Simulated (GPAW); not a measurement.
Set up this calculation in GPAW 26.7.0, as an ASE script.

* Task: relaxation of cell and atoms
* Functional: PBEsol
* Potentials or basis: PAW data sets generated in the run's folder for this functional
* Cutoff: 600 eV
* Basis: pw
* k mesh: 7 × 7 × 4
* Occupations: fermi-dirac, width 0.05 eV
* Spin: no spin polarisation
* Target pressure: 30 GPa
* Maxiter: 150
* Optimizer: BFGS
* Fmax: 0.02 eV/Å
* Max steps: 60
* Target pressure: 30 GPa
* Convergence: density=1e-05 forces=0.0001

Ge:

```
CELL_PARAMETERS angstrom
3.99759 0.00000 0.00000
-1.99879 3.46201 0.00000
0.00000 0.00000 6.59938
ATOMIC_POSITIONS crystal
Ge 0.33333 0.66667 0.93710
Ge 0.66667 0.33333 0.43710
Ge 0.33333 0.66667 0.56290
Ge 0.66667 0.33333 0.06290
```

This isn't the form of Ge at room conditions, which is diamond.

One way to write it, as run:

run.py

```python
from ase import Atoms
from ase.filters import FrechetCellFilter
from ase.io import write
from ase.optimize import BFGS
from ase.units import GPa
from gpaw import GPAW, PW, setup_paths

setup_paths.insert(0, '.')

atoms = Atoms(['Ge', 'Ge', 'Ge', 'Ge'],
              cell=[[3.9975858431, 0.0, 0.0],
                    [-1.9987929216, 3.462010894, 0.0],
                    [0.0, 0.0, 6.59937795]],
              scaled_positions=[[0.3333333333, 0.6666666667, 0.93709875],
                                [0.6666666667, 0.3333333333, 0.43709875],
                                [0.3333333333, 0.6666666667, 0.56290125],
                                [0.6666666667, 0.3333333333, 0.06290125]],
              pbc=True)

calc = GPAW(mode=PW(600),
            xc='PBEsol',
            kpts={'size': (7, 7, 4), 'gamma': True},
            occupations={'name': 'fermi-dirac', 'width': 0.05},
            nbands=18,
            convergence={'density': 1e-05, 'forces': 0.0001},
            maxiter=150,
            txt='gpaw.txt')
atoms.calc = calc
opt = BFGS(FrechetCellFilter(atoms, scalar_pressure=30 * GPa), trajectory='relax.traj', logfile='-')
done = opt.run(fmax=0.02, steps=60)
calc.write('gs.gpw')
write('result.traj', atoms)
print('Converged:', done)
print('Cell:', atoms.cell.cellpar().round(4))
print('Volume:', round(atoms.get_volume(), 4))
print(atoms.get_scaled_positions().round(5))
```

Potentials or basis: PAW data sets generated in the run's folder for this functional, pw.

Run with:

```bash
$ gpaw-setup -f PBEsol Ge
$ OMP_NUM_THREADS=1 python run.py
```

Results of the run:

```
Relaxed volume                                         : 17.93 Å³/atom
Relaxed cell                                           : a = 3.682 Å, b = 3.682 Å, c = 6.108 Å, α = 90.00°, β = 90.00°, γ = 120.00°
Space group after relaxing (to 0.05 Å)                 : P6_3/mmc (No. 194)
Energy change on relaxing (the enthalpy is what falls) : +371.9 meV/atom
Ionic steps                                            : 9
Pressure after relaxing                                : 30.0 GPa
Largest force after relaxing                           : 0.006 eV/Å
Band gap on the k mesh                                 : none (metal or under the smearing width)
```

Caveat: the real-space grid changes only in steps as the cell moves; the volume moved by over 15 % at a fixed basis, so the end points are rough.

Wall time 2.3 min on 1 thread of Arm Neoverse V2, with other jobs on the host, peak memory 0.26 GiB.
